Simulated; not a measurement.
# LaBi (Fm-3m): further runs

Runs on LaBi. Level: LDA. Tasks: single point, equation of state.

Everything below comes from runs of the program. Logs are shortened: lines on timing, memory, paths and dates and some standing lists are left out, and cuts for length are marked.

**What was measured.**

From “Tuning the electronic and the crystalline structure of LaBi by pressure”, 2016, arxiv:1607.03560, for a powder of LaBi: bulk modulus 52 ± 1 GPa.

How close the calculation comes is told below.

## (1) Starting point

It takes space group Fm-3m (No. 225, cubic). The conventional cell has a = 6.565 Å, b = 6.565 Å, c = 6.565 Å, α = 90.00°, β = 90.00°, γ = 90.00°. Bi (site symmetry m-3m) has 6 La at 3.28 Å as nearest neighbours. La (site symmetry m-3m) has 6 Bi at 3.28 Å as nearest neighbours.

## (2) Single point, LDA, 33.25 Å³/atom (volume scaled by 0.94)

input.yaml reads:

```yaml
crystal:
  lattice:
    - [0.0, 3.2154914019, 3.2154914019]
    - [3.2154914019, 0.0, 3.2154914019]
    - [3.2154914019, 3.2154914019, 0.0]
  atoms:
    - { symbol: Bi, position: [0.5, 0.5, 0.5] }
    - { symbol: La, position: [0.0, 0.0, 0.0] }
hamiltonian:
  xc: lda
  pseudopotentials: { kind: paw }
kpoints:
  mp_grid: { grid: [7, 7, 7] }
scf:
  occupations: { method: fermi_dirac, width: 0.05 }
output:
  forces: true
  stress: true
  eigenvalues: true
```

Potentials or basis: built-in PAW.

On the command line:

```console
$ dft run input.yaml --threads 2 --pin off --max-ram 5632MiB --backend cpu --events-out ev --progress --plain --runs-dir out
```

The log of the run:

```text
Warning: RAYON_NUM_THREADS=2 ignored (pool sized by the plan → 2); use --threads N
Engine: dft, aarch64-unknown-linux-gnu
Pseudopotentials: kind: paw
Pseudopotential: Bi, paw, valence charge 15, recommended cutoff 420 eV (normal), Bi.paw
Pseudopotential: La, paw, valence charge 11, recommended cutoff 420 eV (normal), La.paw
Functional definition: SPW92
  exchange = slater_x
  correlation = pw_c
Crystal: 2 atoms, lattice volume = 66.492 Å³
Basis set: ecut = 420 eV, 1291 PW (Γ)
Bands: 17, of which v1, the nominal top of the filled ones, is band 13 counted from 1 (12 counted from 0)
Symmetry: 48 space group operations
Space group: Fm-3m (ITA 225), of the structure as read, at distance tolerance 4.1e-5 Å
k-points: 20 of 343
Non-local potential: Bi, projectors of the file, l = 0: 2, l = 1: 2, l = 2: 2, l = 3: 2
Non-local potential: La, projectors of the file, l = 0: 3, l = 1: 2, l = 2: 2, l = 3: 3
PAW form: soft (Blöchl's): semilocal exchange-correlation on the pseudo side does not see the compensation charge
PAW frozen core: Bi, regenerated for the run's functional, and the local potential with it (the file was generated under x = pbe(κ = 0.804, μ = 0.2195149727645171), c = pbe(β = 0.06672455060314922))
PAW frozen core: La, regenerated for the run's functional, and the local potential with it (the file was generated under x = pbe(κ = 0.804, μ = 0.2195149727645171), c = pbe(β = 0.06672455060314922))
PAW one-centre angular grid: Bi, 590 points (default); XC on 64 Gauss nodes
PAW one-centre angular grid: La, 590 points (default); XC on 64 Gauss nodes
Initial density: superposition of atomic densities (neutral atoms: chi_scale 0, normalization atom), corrected by the library's trained network
Initial wavefunctions: pseudopotential atomic-orbital guess
Functional: x = slater, c = lda
SCF iter   1: F=—  HF=-18164.145613 eV  |F-HF|=—  |Δ(HF+E_count)|=         —  Δρ=3.52e-3  dr2=5.51e-3  ethr=1.77e-3  ⟨swp⟩=4.2  Hψ=1434  notcnv=0
preconditioner: auto → none  [insulator: Δε(μ)=0.210 eV  Ē_g=16.079 eV  σ=0.050 eV  W_gap=0.71  n_scr=14 (ndim 8)  ℏωp=22.3 eV  f_vac=0.000  D(μ)=0.33/eV (n_scr^D=0)  ε∞_Penn≈2.9]
SCF iter   2: F=—  HF=-18164.145070 eV  |F-HF|=—  |Δ(HF+E_count)|=   5.43e-4  Δρ=1.57e-3  dr2=9.41e-4  ethr=2.12e-5  ⟨swp⟩=2.0  Hψ=840  notcnv=0
SCF iter   3: F=—  HF=-18164.144961 eV  |F-HF|=—  |Δ(HF+E_count)|=   1.09e-4  Δρ=6.18e-4  dr2=1.84e-4  ethr=3.62e-6  ⟨swp⟩=2.3  Hψ=674  notcnv=0
SCF iter   4: F=—  HF=-18164.144945 eV  |F-HF|=—  |Δ(HF+E_count)|=   1.59e-5  Δρ=1.65e-4  dr2=6.29e-6  ethr=7.09e-7  ⟨swp⟩=2.0  Hψ=431  notcnv=0
SCF iter   5: F=—  HF=-18164.144962 eV  |F-HF|=—  |Δ(HF+E_count)|=   1.68e-5  Δρ=2.19e-5  dr2=5.05e-7  ethr=2.42e-8  ⟨swp⟩=2.0  Hψ=596  notcnv=0
SCF iter   6: F=-18164.144962 eV  HF=-18164.144962 eV  |F-HF|=2.18e-8  |Δ(HF+E_count)|=   1.55e-7  Δρ=5.67e-6  dr2=3.27e-8  ethr=3.85e-10  ⟨swp⟩=6.8  Hψ=1843  notcnv=0
SCF 1 converged in 6 iterations: F = -18164.144962 eV  dr2 = 3.27e-8
SCF converged after 6 iterations
Free energy (F): -18164.144962 eV
Harris-Foulkes:  -18164.144962 eV  (|F-HF|=2.18e-8)
Internal energy: -18164.141920 eV  (E = F + TS)
E sigma→0 (E₀):  -18164.143441 eV
Entropy (-TS):   -0.003042 eV (-1.521 meV/atom)
Fermi energy:    10.758746 eV
--- Per-component energies (eV) ---
  E_band       = -126.827068
  E_kinetic    = 499.596154
  E_local      = -1880.504798  (includes V_loc(G=0)·N_el)
  E_nonlocal   = 660.718144
  E_hartree    = 621.719594
  E_xc         = -289.654135
  E_vxc        = -293.283782  (∫ρ·V_xc dr)
  E_paw        = -15597.714014  (= ΣΔE_a)
  E_vpaw       = -356.793929  (= ΣTr[D̂ρ^β])
  E_aug_tail   = -0.000537  (compensation charges beyond the density's cutoff)
  E_ewald      = -2178.620161
  E_core_change = 0.317832  (= ΣΔE_core)
  E_smearing   = -0.003042  (= −TS)
  E_closure    = 0.000000  (closes the sum)
  Σ components = -18164.144962   (vs F -18164.144962, Δ=0.00e0)
--- Forces (eV/Å), atoms counted from 1 ---
  atom   1  Bi     0.00000000    -0.00000000    -0.00000000
  atom   2  La    -0.00000000    -0.00000000     0.00000000
  max |Σ_I F_I| component: 6.93e-29 eV/Å
--- Stress (GPa, compression-positive) ---
        2.036176      -0.000000       0.000000
        0.000000       2.036176       0.000000
       -0.000000      -0.000000       2.036176
  P = ⅓ Tr σ = 2.0362 GPa (20.362 kbar)
--- Band table (eV; the first three rows and the last of 20) ---
  k-point 0: bands = ["-21.7123", "-10.8398", "-10.8398", "-10.7764", "-10.7764", "-10.7764", "-5.3077", "-5.3077", "-5.3077", "0.1211", "11.0855", "11.0855", "11.0855", "12.0387", "12.0387", "12.0387", "12.6257"]
  k-point 1: bands = ["-21.7079", "-10.8446", "-10.8446", "-10.7764", "-10.7749", "-10.7749", "-5.4044", "-5.2977", "-5.2977", "0.3452", "9.9376", "10.4523", "10.4523", "12.0554", "12.2546", "12.2546", "12.8259"]
  k-point 2: bands = ["-21.6980", "-10.8557", "-10.8557", "-10.7764", "-10.7713", "-10.7713", "-5.6036", "-5.2750", "-5.2750", "0.8651", "8.4158", "9.6016", "9.6016", "12.1838", "12.6114", "12.6114", "12.9743"]
  k-point 19: bands = ["-21.6852", "-10.8536", "-10.8274", "-10.7739", "-10.7698", "-10.7618", "-5.5348", "-5.5174", "-5.3760", "0.9065", "8.7358", "9.3200", "9.5016", "12.2590", "12.6032", "12.8489", "12.8818"]
```

Wall time 0.9 s (2 threads of Arm Neoverse V2, shared host); peak memory 0.33 GiB.

What came out:

| Property | Result |
| --- | --- |
| Free energy | -18164.1450 eV |
| Pressure | 2.0 GPa |
| Band gap on the k mesh | none (metal or under the smearing width) |

Caveat: spin-orbit coupling is left out, which moves the levels of the heavy elements; the PAW data sets come from PBE, with cores solved anew for the run's functional, which leaves a small shift of forces and pressure.

## (3) Single point, LDA, 33.95 Å³/atom (volume scaled by 0.96)

input.yaml, as its differences from that of step 2:

```diff
@@ -2,5 +2,5 @@
   lattice:
-    - [0.0, 3.2154914019, 3.2154914019]
-    - [3.2154914019, 0.0, 3.2154914019]
-    - [3.2154914019, 3.2154914019, 0.0]
+    - [0.0, 3.2381364536, 3.2381364536]
+    - [3.2381364536, 0.0, 3.2381364536]
+    - [3.2381364536, 3.2381364536, 0.0]
   atoms:
```

Potentials or basis: built-in PAW.

On the command line:

```console
$ dft run input.yaml --threads 2 --pin off --max-ram 5632MiB --backend cpu --events-out ev --progress --plain --runs-dir out
```

Wall time 0.9 s (2 threads of Arm Neoverse V2, shared host); peak memory 0.33 GiB.

Results (log left out):

- Free energy: -18164.1570 eV
- Pressure: 0.7 GPa
- Band gap on the k mesh: none (metal or under the smearing width)

Caveat: spin-orbit coupling is left out, which moves the levels of the heavy elements; the PAW data sets come from PBE, with cores solved anew for the run's functional, which leaves a small shift of forces and pressure.

## (4) Single point, LDA, 34.66 Å³/atom (volume scaled by 0.98)

input.yaml, as its differences from that of step 3:

```diff
@@ -2,5 +2,5 @@
   lattice:
-    - [0.0, 3.2381364536, 3.2381364536]
-    - [3.2381364536, 0.0, 3.2381364536]
-    - [3.2381364536, 3.2381364536, 0.0]
+    - [0.0, 3.2604691349, 3.2604691349]
+    - [3.2604691349, 0.0, 3.2604691349]
+    - [3.2604691349, 3.2604691349, 0.0]
   atoms:
```

On the command line:

```console
$ dft run input.yaml --threads 2 --pin off --max-ram 5632MiB --backend cpu --events-out ev --progress --plain --runs-dir out
```

Wall time 0.94 s (2 threads of Arm Neoverse V2, shared host); peak memory 0.33 GiB.

It converged, with:

- Free energy: -18164.1581 eV
- Pressure: -0.5 GPa
- Band gap on the k mesh: none (metal or under the smearing width)

Caveat: spin-orbit coupling is left out, which moves the levels of the heavy elements; the PAW data sets come from PBE, with cores solved anew for the run's functional, which leaves a small shift of forces and pressure.

## (5) Single point, LDA, 35.37 Å³/atom

input.yaml, as its differences from that of step 4:

```diff
@@ -2,5 +2,5 @@
   lattice:
-    - [0.0, 3.2604691349, 3.2604691349]
-    - [3.2604691349, 0.0, 3.2604691349]
-    - [3.2604691349, 3.2604691349, 0.0]
+    - [0.0, 3.2825, 3.2825]
+    - [3.2825, 0.0, 3.2825]
+    - [3.2825, 3.2825, 0.0]
   atoms:
```

On the command line:

```console
$ dft run input.yaml --threads 2 --pin off --max-ram 5632MiB --backend cpu --events-out ev --progress --plain --runs-dir out
```

It took 0.98 s on 2 threads of Arm Neoverse V2, shared host; peak memory 0.34 GiB.

Results (log left out):

| Item | Value |
| --- | --- |
| Free energy | -18164.1493 eV |
| Pressure | -1.5 GPa |
| Band gap on the k mesh | none (metal or under the smearing width) |

Caveat: spin-orbit coupling is left out, which moves the levels of the heavy elements; the PAW data sets come from PBE, with cores solved anew for the run's functional, which leaves a small shift of forces and pressure.

## (6) Single point, LDA, 36.08 Å³/atom (volume scaled by 1.02)

input.yaml, as its differences from that of step 5:

```diff
@@ -2,5 +2,5 @@
   lattice:
-    - [0.0, 3.2825, 3.2825]
-    - [3.2825, 0.0, 3.2825]
-    - [3.2825, 3.2825, 0.0]
+    - [0.0, 3.3042390441, 3.3042390441]
+    - [3.3042390441, 0.0, 3.3042390441]
+    - [3.3042390441, 3.3042390441, 0.0]
   atoms:
@@ -19 +19,5 @@
   eigenvalues: true
+  write_density: true
+  write_potential: true
+  elf: true
+  volumetric_format: npy
```

Potentials or basis: built-in PAW.

On the command line:

```console
$ dft run input.yaml --threads 2 --pin off --max-ram 5632MiB --backend cpu --events-out ev --progress --plain --runs-dir out
```

Wall time 1.3 s (2 threads of Arm Neoverse V2, shared host); peak memory 0.34 GiB.

It converged, with:

```
Free energy            : -18164.1316 eV
Pressure               : -2.5 GPa
Band gap on the k mesh : none (metal or under the smearing width)
```

Caveat: spin-orbit coupling is left out, which moves the levels of the heavy elements; the PAW data sets come from PBE, with cores solved anew for the run's functional, which leaves a small shift of forces and pressure.

## (7) Single point, LDA, 36.78 Å³/atom (volume scaled by 1.04)

input.yaml, as its differences from that of step 6:

```diff
@@ -2,5 +2,5 @@
   lattice:
-    - [0.0, 3.3042390441, 3.3042390441]
-    - [3.3042390441, 0.0, 3.3042390441]
-    - [3.3042390441, 3.3042390441, 0.0]
+    - [0.0, 3.325695743, 3.325695743]
+    - [3.325695743, 0.0, 3.325695743]
+    - [3.325695743, 3.325695743, 0.0]
   atoms:
```

On the command line:

```console
$ dft run input.yaml --threads 2 --pin off --max-ram 5632MiB --backend cpu --events-out ev --progress --plain --runs-dir out
```

Run time: 1.3 s. Hardware: 2 threads of Arm Neoverse V2, shared host; peak memory 0.34 GiB.

It converged, with:

- Free energy: -18164.1060 eV
- Pressure: -3.3 GPa
- Band gap on the k mesh: none (metal or under the smearing width)

Caveat: spin-orbit coupling is left out, which moves the levels of the heavy elements; the PAW data sets come from PBE, with cores solved anew for the run's functional, which leaves a small shift of forces and pressure.

## (8) Single point, LDA, 37.49 Å³/atom (volume scaled by 1.06)

input.yaml reads:

```yaml
crystal:
  lattice:
    - [0.0, 3.3468790896, 3.3468790896]
    - [3.3468790896, 0.0, 3.3468790896]
    - [3.3468790896, 3.3468790896, 0.0]
  atoms:
    - { symbol: Bi, position: [0.5, 0.5, 0.5] }
    - { symbol: La, position: [0.0, 0.0, 0.0] }
hamiltonian:
  xc: lda
  pseudopotentials: { kind: paw }
kpoints:
  mp_grid: { grid: [7, 7, 7] }
scf:
  occupations: { method: fermi_dirac, width: 0.05 }
output:
  forces: true
  stress: true
  eigenvalues: true
```

On the command line:

```console
$ dft run input.yaml --threads 2 --pin off --max-ram 5632MiB --backend cpu --events-out ev --progress --plain --runs-dir out
```

Wall time 1 s (2 threads of Arm Neoverse V2, shared host); peak memory 0.34 GiB.

Results (log left out):

| Property | Result |
| --- | --- |
| Free energy | -18164.0733 eV |
| Pressure | -4.1 GPa |
| Band gap on the k mesh | none (metal or under the smearing width) |

Caveat: spin-orbit coupling is left out, which moves the levels of the heavy elements; the PAW data sets come from PBE, with cores solved anew for the run's functional, which leaves a small shift of forces and pressure.

## (9) Equation of state, LDA

Potentials or basis: built-in PAW.

No new run: the results of the series are fitted here.

What came out:

```
Equilibrium volume                      : 34.38 Å³/atom
Bulk modulus                            : 57 GPa
Pressure derivative of the bulk modulus : 4.4
```

Energy against volume, from the lowest point:
| volume (Å³/atom) | energy (meV/atom) |
| --- | --- |
| 33.246 | 6.56 |
| 33.954 | 0.53 |
| 34.661 | 0.00 |
| 35.368 | 4.41 |
| 36.076 | 13.25 |
| 36.783 | 26.04 |
| 37.490 | 42.38 |

Caveat: spin-orbit coupling is left out, which moves the levels of the heavy elements.

## (10) Comparison with measurements

Step 9. Measured bulk modulus of LaBi: 52 GPa (powder; “Tuning the electronic and the crystalline structure of LaBi by pressure”, 2016, arxiv:1607.03560). This calculation gives 57 GPa (+9.1 %). The fit is for a static lattice scaled at fixed shape and fixed fractional positions.
